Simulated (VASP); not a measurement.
Cu2O (Cuprite), 6 atoms in the cell. The typed cell holds 6 atoms: a = 4.260 Å, b = 4.260 Å, c = 4.260 Å, α = 90.00°, β = 90.00°, γ = 90.00°.  The cell isn't the ideal one: grid = ENCUT=900 k=9x9x9 ISMEAR=0 SIGMA=0.05 PREC=Accurate EDIFF=1e-08 LREAL=False ADDGRID=False LASPH=True; atoms moved at random, drawn with an rms of 0.1 Å.

| Property | Result |
| --- | --- |
| Program | VASP 6.6.1 |
| Task | single point |
| Functional | LDA |
| Potentials or basis | VASP PAW LDA potentials, release 64 (Cu, O) |
| Cutoff | 900 eV |
| k mesh | 9 × 9 × 9 |
| Occupations | gaussian, width 0.05 eV |
| Spin | no spin polarisation |
| Further INCAR settings | ADDGRID = False; ALGO = Normal; EDIFF = 1e-08 |

Potentials or basis: VASP PAW LDA potentials, release 64 (Cu, O).

Run with:

```console
$ cat potpaw_LDA.64/Cu/POTCAR potpaw_LDA.64/O/POTCAR > POTCAR
$ mpirun -np 1 vasp_std > vasp.out
```

Hardware: 1 thread of Intel(R) Xeon(R) Platinum 8488C (Sapphire Rapids), on a shared host.

Task: How long does it take, and how much memory?

Result: Wall time 42 min on 1 thread of Intel(R) Xeon(R) Platinum 8488C (Sapphire Rapids) (shared host), peak memory 1.5 GiB. Counts: scf iterations 21, k points 365.
